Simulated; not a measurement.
## SiC with an Si vacancy, one structure, two calculations

Cell: a supercell of SiC (zinc blende type, F-43m) built from a COD entry, with the ions relaxed around the defect (PBE).

```xyz
53
Lattice="0.0000 6.5370 6.5370 6.5370 0.0000 6.5370 6.5370 6.5370 0.0000" Properties=species:S:1:pos:R:3 pbc="T T T"
Si    2.1625    2.1625   -0.0033
Si    4.3745    4.3745   -0.0033
Si    2.1625   -0.0033    2.1625
Si    4.3548    2.1822    2.1822
Si    6.5403    4.3745    2.1625
Si    4.3745   -0.0033    4.3745
Si    6.5403    2.1625    4.3745
Si    8.7151    4.3589    4.3589
Si   -0.0033    2.1625    2.1625
Si    2.1822    4.3548    2.1822
Si    4.3745    6.5403    2.1625
Si    2.1822    2.1822    4.3548
Si    4.3548    4.3548    4.3548
Si    6.5370    6.5370    4.3526
Si    4.3745    2.1625    6.5403
Si    6.5370    4.3526    6.5370
Si    8.7214    6.5370    6.5370
Si   -0.0033    4.3745    4.3745
Si    2.1625    6.5403    4.3745
Si    4.3589    8.7151    4.3589
Si    2.1625    4.3745    6.5403
Si    4.3526    6.5370    6.5370
Si    6.5370    8.7214    6.5370
Si    4.3589    4.3589    8.7151
Si    6.5370    6.5370    8.7214
Si    8.7151    8.7151    8.7151
C     1.1724    1.1724    1.1724
C     3.2685    3.2685    1.0829
C     5.3646    5.3646    1.1724
C     3.2685    1.0829    3.2685
C     5.4541    3.2685    3.2685
C     7.6287    5.4453    3.2699
C     5.3646    1.1724    5.3646
C     7.6287    3.2699    5.4453
C     9.8041    5.4453    5.4453
C     1.0829    3.2685    3.2685
C     3.2685    5.4541    3.2685
C     5.4453    7.6287    3.2699
C     3.2685    3.2685    5.4541
C     5.4475    5.4475    5.4475
C     7.6265    7.6265    5.4475
C     5.4453    3.2699    7.6287
C     7.6265    5.4475    7.6265
C     9.8041    7.6287    7.6287
C     1.1724    5.3646    5.3646
C     3.2699    7.6287    5.4453
C     5.4453    9.8041    5.4453
C     3.2699    5.4453    7.6287
C     5.4475    7.6265    7.6265
C     7.6287    9.8041    7.6287
C     5.4453    5.4453    9.8041
C     7.6287    7.6287    9.8041
C     9.8055    9.8055    9.8055
```

Sites (sets of like atoms) are named by element and the number of their first atom in this list.

First run. Computed with an electronic-structure code: DFT, PBE, plane waves and PAW, scalar-relativistic, collinear spin, 420 eV cutoff, Γ-centred 3×3×3 k-points, Fermi–Dirac smearing 0.01 eV, cell charge -1. Start moments as typed (μB): 0 0 0 0 0 0 0 0 0 0 0 0 0 0 0 0 0 0 0 0 0 0 0 0 0 0 0.5 0 0.5 0 0 0 0.5 0 0 0 0 0 0 0 0 0 0 0 0.5 0 0 0 0 0 0 0 0 by atom.

```json
{"site": "Si1", "atom": "1", "V_zz (10²¹ V/m²)": "-1.80", "η": "0.20", "m (μB)": "0.00"}
{"site": "Si4", "atom": "4", "V_zz (10²¹ V/m²)": "0.31", "η": "0.00", "m (μB)": "0.00"}
{"site": "Si8", "atom": "8", "V_zz (10²¹ V/m²)": "0.17", "η": "0.00", "m (μB)": "0.00"}
{"site": "Si14", "atom": "14", "V_zz (10²¹ V/m²)": "-0.19", "η": "0.71", "m (μB)": "0.00"}
{"site": "C27", "atom": "27", "V_zz (10²¹ V/m²)": "2.55", "η": "0.00", "m (μB)": "0.12"}
{"site": "C28", "atom": "28", "V_zz (10²¹ V/m²)": "0.22", "η": "0.17", "m (μB)": "0.02"}
{"site": "C32", "atom": "32", "V_zz (10²¹ V/m²)": "0.064", "η": "0.82", "m (μB)": "0.00"}
{"site": "C40", "atom": "40", "V_zz (10²¹ V/m²)": "-0.021", "η": "0.00", "m (μB)": "0.00"}
```

Second run. The same atoms and settings, except that the functional is r2SCAN and the cutoff is 500 eV.

Q: Given the first result, estimate the second.

A: 

| site | atom | V_zz | η | change of V_zz | m (μB) |
| --- | --- | --- | --- | --- | --- |
| Si1 | 1 | -1.73 | 0.17 | +0.07 | 0.00 |
| Si4 | 4 | 0.35 | 0.00 | +0.04 | 0.00 |
| Si8 | 8 | 0.17 | 0.00 | 0.00 | 0.00 |
| Si14 | 14 | -0.16 | 0.76 | +0.03 | 0.00 |
| C27 | 27 | 2.31 | 0.00 | -0.24 | 0.36 |
| C28 | 28 | 0.019 | 0.03 | – | 0.05 |
| C32 | 32 | -0.11 | 0.50 | – | 0.00 |
| C40 | 40 | -0.050 | 0.00 | -0.03 | 0.00 |

The largest change of V_zz along a kept axis is on C27, from 2.55 to 2.31. In per cent, |V_zz| changes by -9 on C (all sites that start above 2). On C28, C32 the largest principal value lies along another axis in the second run, so the two V_zz can't be compared directly. Sites without a gradient aren't listed. The absolute magnetisation of the cell goes from 1.1 to 3.3 μB. The first run finds no gap above 0.1 eV, the second does.

The defect repeats with the cell of 53 atoms, so it feels its images: sites between two images don't show the values beside a lone defect, and zeros or small values of η there can come from the images' arrangement. The relaxation keeps the symmetry of the vacancy's site, so distortions that break it, Jahn–Teller ones too, aren't explored. A uniform background compensates the cell's charge.
For the first run: The defect cell has no gap above 0.1 eV on its mesh, so the values can hang on the smearing and the k-mesh.
For the second run: The program didn't check the stability of this electronic state in full, so a lower one may lie near. With a gap of 0.6 eV on this mesh, small gradients can still move by 0.1 × 10²¹ V/m² or more as the k-mesh gets denser.

Time and hardware: of two timed runs behind this (inputs of 53 atoms), the shorter took 6 min of wall time and the longer 7 min, on one thread of Arm Neoverse V1. Launch command: `dft run input.yaml --threads 1 --pin off --max-ram 3072MiB --backend cpu --events-out ev --progress --plain --runs-dir out`. The hosts were shared with other jobs. The program was a development build.
